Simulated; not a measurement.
Wires are cut from relaxed bulk VH2 (Fm-3m, 6.22 Å³/atom, gap on the mesh 0.00 eV); atoms and period are relaxed, and energies count from that bulk.

Method: DFT PBE, scalar-relativistic, plane waves, PAW.

Cutoff 420 eV; k points 1×1×13 on the computed 18-atom cell (Γ-centred); Gaussian smearing, width 0.05 eV; no spin polarisation.

Start ([001] wire, 18 host atoms a period):

```xyz
18
Lattice="14.3000 0.0000 0.0000 0.0000 14.6000 0.0000 0.0000 0.0000 4.2101" Properties=species:S:1:pos:R:3 pbc="T T T"
V     7.6763    7.8263    0.0000
H     4.5187    6.7737    3.1576
H     8.7288    6.7737    3.1576
H     8.7288    8.8788    3.1576
V     7.6763    5.7212    2.1051
V     7.6763    9.9313    2.1051
H     8.7288    8.8788    1.0525
H     4.5187    6.7737    1.0525
H     8.7288    6.7737    1.0525
V     5.5712    7.8263    2.1051
V     9.7813    7.8263    2.1051
H     6.6237    6.7737    1.0525
H     6.6237    4.6687    1.0525
H     6.6237    8.8788    1.0525
V     5.5712    5.7212    0.0000
H     6.6237    4.6687    3.1576
H     6.6237    8.8788    3.1576
H     6.6237    6.7737    3.1576
```

Q: What does the relaxation give?

A: The free energy falls by 322 meV/atom.

- excess energy (eV per host atom): 0.460
- line energy (eV/Å): 1.782
- period (Å): 4.652
- gap on the mesh (eV): 0.20

Relaxed structure:
```
CELL_PARAMETERS angstrom
14.30000 0.00000 0.00000
0.00000 14.60000 0.00000
0.00000 0.00000 4.65198
ATOMIC_POSITIONS crystal
V 0.54421 0.53832 0.00000
H 0.31768 0.46295 0.77113
H 0.61194 0.44005 0.77011
H 0.63034 0.61337 0.77310
V 0.51276 0.42123 0.50000
V 0.53880 0.61333 0.50000
H 0.63034 0.61337 0.22690
H 0.31768 0.46295 0.22887
H 0.61194 0.44005 0.22989
V 0.38817 0.51686 0.50000
V 0.64916 0.52013 0.50000
H 0.46231 0.48408 0.22199
H 0.46875 0.33913 0.23837
H 0.45223 0.61198 0.22452
V 0.40680 0.41490 0.00000
H 0.46875 0.33913 0.76163
H 0.45223 0.61198 0.77548
H 0.46231 0.48408 0.77801
```

An odd mesh misses points on the zone edge, so a gap read on it can be too wide.

Each run keeps its start's symmetry and one magnetic start, so lower states can exist.

It took 2.4 min on 4 threads of AMD EPYC 9R45 96-Core Processor (Zen 5), with other jobs on the host, peak memory 1.7 GiB.